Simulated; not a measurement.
Geometry optimisation: input, command and trajectory.

```yaml
crystal:
  lattice:
    - [4.8330293855, 0.0, 0.0]
    - [-2.4165146927, 4.1855262251, 0.0]
    - [0.0, 0.0, 5.7411695562]
  atoms:
    - { symbol: In, position: [0.0, 0.0, 0.0] }
    - { symbol: In, position: [0.0, 0.0, 0.5] }
    - { symbol: In, position: [0.3333333333, 0.6666666667, 0.75] }
    - { symbol: In, position: [0.6666666667, 0.3333333333, 0.25] }
    - { symbol: Bi, position: [0.3333333333, 0.6666666667, 0.25] }
    - { symbol: Bi, position: [0.6666666667, 0.3333333333, 0.75] }
basis:
  ecutwfc: 500
kpoints:
  mp_grid: { grid: [12, 12, 6] }
hamiltonian:
  xc: r2scan
scf:
  occupations: { method: gaussian, width: 0.1 }
output:
  forces: true
  stress: true
  eigenvalues: true
relax:
  adjacent_minimum: "off"
  f_tol: 0.008
  max_steps: 50
  cell: { stress_tol: 0.08, p_target: 60.0 }
```

```bash
dft run input.yaml --threads 1 --pin off --max-ram 2560MiB --backend cpu --events-out ev --progress --plain --runs-dir out
```

Method: DFT r2SCAN, scalar-relativistic, plane waves, PAW.

Of 5 frames 5 are shown, positions in Å and forces in eV/Å; the SCF threshold varies from step to step. Steps run on the plane waves of an earlier cell, with a Pulay correction in the pressure. The basis is chosen afresh for the last frame, the zero of the energies, and at times for earlier ones too; energy and pressure can step there, also at an unchanged geometry. Where two frames share a geometry here, they differ by under 2 meV/atom and 0.3 GPa. The relaxation lowers the enthalpy F + PV at the target pressure, so the free energy itself can rise. The mark taken_back stands on steps that the optimiser undid.

```xyz
6
Lattice="4.8330 0.0000 0.0000 -2.4165 4.1855 0.0000 0.0000 0.0000 5.7412" Properties=species:S:1:pos:R:3:forces:R:3 pbc="T T T" step=1 free_energy_over_end_meV_per_atom=-340.30 pressure_GPa=45.95
In    0.0000    0.0000    0.0000    0.0000    0.0000    0.0000
In    0.0000    0.0000    2.8706    0.0000    0.0000    0.0000
In    0.0000    2.7904    4.3059    0.0000    0.0000    0.0000
In    2.4165    1.3952    1.4353    0.0000    0.0000    0.0000
Bi    0.0000    2.7904    1.4353    0.0000    0.0000    0.0000
Bi    2.4165    1.3952    4.3059    0.0000    0.0000    0.0000
6
Lattice="4.6062 0.0000 0.0000 -2.3031 3.9891 0.0000 0.0000 0.0000 5.4613" Properties=species:S:1:pos:R:3:forces:R:3 pbc="T T T" step=2 free_energy_over_end_meV_per_atom=738.01 pressure_GPa=90.48 taken_back
In    0.0000    0.0000    0.0000    0.0000    0.0000    0.0000
In    0.0000    0.0000    2.7306    0.0000    0.0000    0.0000
In    0.0000    2.6594    4.0960    0.0000    0.0000    0.0000
In    2.3031    1.3297    1.3653    0.0000    0.0000    0.0000
Bi    0.0000    2.6594    1.3653    0.0000    0.0000    0.0000
Bi    2.3031    1.3297    4.0960    0.0000    0.0000    0.0000
6
Lattice="4.7584 0.0000 0.0000 -2.3792 4.1209 0.0000 0.0000 0.0000 5.6423" Properties=species:S:1:pos:R:3:forces:R:3 pbc="T T T" step=3 free_energy_over_end_meV_per_atom=-44.31 pressure_GPa=58.16
In    0.0000    0.0000    0.0000    0.0000    0.0000    0.0000
In    0.0000    0.0000    2.8212    0.0000    0.0000    0.0000
In    0.0000    2.7473    4.2317    0.0000    0.0000    0.0000
In    2.3792    1.3736    1.4106    0.0000    0.0000    0.0000
Bi    0.0000    2.7473    1.4106    0.0000    0.0000    0.0000
Bi    2.3792    1.3736    4.2317    0.0000    0.0000    0.0000
6
Lattice="4.7515 0.0000 0.0000 -2.3757 4.1149 0.0000 0.0000 0.0000 5.6221" Properties=species:S:1:pos:R:3:forces:R:3 pbc="T T T" step=4 free_energy_over_end_meV_per_atom=-0.22 pressure_GPa=59.97
In    0.0000    0.0000    0.0000    0.0000    0.0000    0.0000
In    0.0000    0.0000    2.8111    0.0000    0.0000    0.0000
In    0.0000    2.7433    4.2166    0.0000    0.0000    0.0000
In    2.3757    1.3716    1.4055    0.0000    0.0000    0.0000
Bi    0.0000    2.7433    1.4055    0.0000    0.0000    0.0000
Bi    2.3757    1.3716    4.2166    0.0000    0.0000    0.0000
6
Lattice="4.7515 0.0000 0.0000 -2.3757 4.1149 0.0000 0.0000 0.0000 5.6221" Properties=species:S:1:pos:R:3:forces:R:3 pbc="T T T" step=5 free_energy_over_end_meV_per_atom=0.00 pressure_GPa=59.96
In    0.0000    0.0000    0.0000    0.0000    0.0000    0.0000
In    0.0000    0.0000    2.8111    0.0000    0.0000    0.0000
In    0.0000    2.7433    4.2166    0.0000    0.0000    0.0000
In    2.3757    1.3716    1.4055    0.0000    0.0000    0.0000
Bi    0.0000    2.7433    1.4055    0.0000    0.0000    0.0000
Bi    2.3757    1.3716    4.2166    0.0000    0.0000    0.0000
```

The run took 4.1 min on 1 thread of Intel(R) Xeon(R) Platinum 8259CL CPU @ 2.50GHz (Skylake/Cascade Lake), with other jobs on the host, peak memory 0.99 GiB.

Spin–orbit coupling is left out, which can shift energies with elements as heavy as these.